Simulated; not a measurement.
Input and command of a plane-wave DFT calculation:

```yaml
crystal:
  lattice:
    - [0.0073251431, 3.4541645643, 2.1020294116]
    - [1.246722666, -0.0410427613, 2.1724908007]
    - [1.2440463538, 3.4968720181, -0.06468225]
  atoms:
    - { symbol: B, position: [0.0062647093, -0.0078147471, 0.9996584586] }
    - { symbol: "N", position: [0.6823088083, 0.6481888848, 0.3349314075] }
basis:
  ecutwfc: 420
kpoints:
  mp_grid: { grid: [4, 4, 4] }
hamiltonian:
  xc: pbe
scf:
  occupations: { method: gaussian, width: 0.02 }
output:
  forces: true
  stress: true
  eigenvalues: true
```

```bash
dft run input.yaml --threads 1 --pin off --max-ram 2560MiB --backend cpu --events-out ev --progress --plain --runs-dir out
```

Processor: Intel(R) Xeon(R) Platinum 8175M CPU @ 2.50GHz (Skylake/Cascade Lake), 1 thread, on a host shared with other jobs.

Problem. How long does it run, and how much memory does it take?

Solution. About 1.7 s on 1 thread of Intel(R) Xeon(R) Platinum 8175M CPU @ 2.50GHz (Skylake/Cascade Lake), on a shared host, peak memory 0.32 GiB. It solves 8 bands at 36 k points (the mesh reduced by the symmetry that the task leaves, which can be less than the crystal's) with about 355 plane waves, in 6 SCF iterations.
